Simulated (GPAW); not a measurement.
CuTe:

```xyz
4
Lattice="3.1000 0.0000 0.0000 0.0000 4.0200 0.0000 0.0000 0.0000 6.8600" Properties=species:S:1:pos:R:3 pbc="T T T"
Cu    0.0000    2.0100    3.0801
Cu    1.5500    0.0000    3.7799
Te    0.0000    0.0000    1.5298
Te    1.5500    2.0100    5.3302
```

Base run:

```yaml
Program: GPAW 26.7.0
Functional: r2SCAN
Potentials_or_basis: GPAW PAW data sets (gpaw-data 1.2.1)
Cutoff: 600 eV
Basis: pw
k_mesh: 6 × 5 × 3
Occupations: gaussian, width 0.05 eV
Spin: collinear spin, ferromagnetic start
Starting_moments: "[0.4, 0.6, 0.0, 0.0] μB"
Fixed_moment: 1 μB
Hubbard_terms: Cu d U = 7 eV
```

Its results: pressure 6.0 GPa; site moments Cu +0.08; Te +0.23 μB; largest force 0.461 eV/Å.

Problem. The run is repeated on the same cell with these changes: hubbard terms from Cu d U = 7 eV to none. What comes out?

Solution. Pressure 5.1 GPa; site moments Cu +0.13; Te +0.20 μB; largest force 0.289 eV/Å.

Caveats: with these Cu and Au data sets, volumes or pressures lay over 1.5 % or 2 GPa off other programs in two to four cells of ten; the PAW data sets were made with another functional, which shifts forces and pressure a little; the total moment is fixed, so each spin has its own Fermi level; the U is typed as a test and isn't derived for this compound (some runs).

Wall times with 4 atoms in the input: r2SCAN single point, 6.4 min; r2SCAN+U single point, 6.8 min. They ran on one thread of Arm Neoverse V1. This isn't a like-for-like benchmark. The hosts were shared with other jobs, which can slow a run.
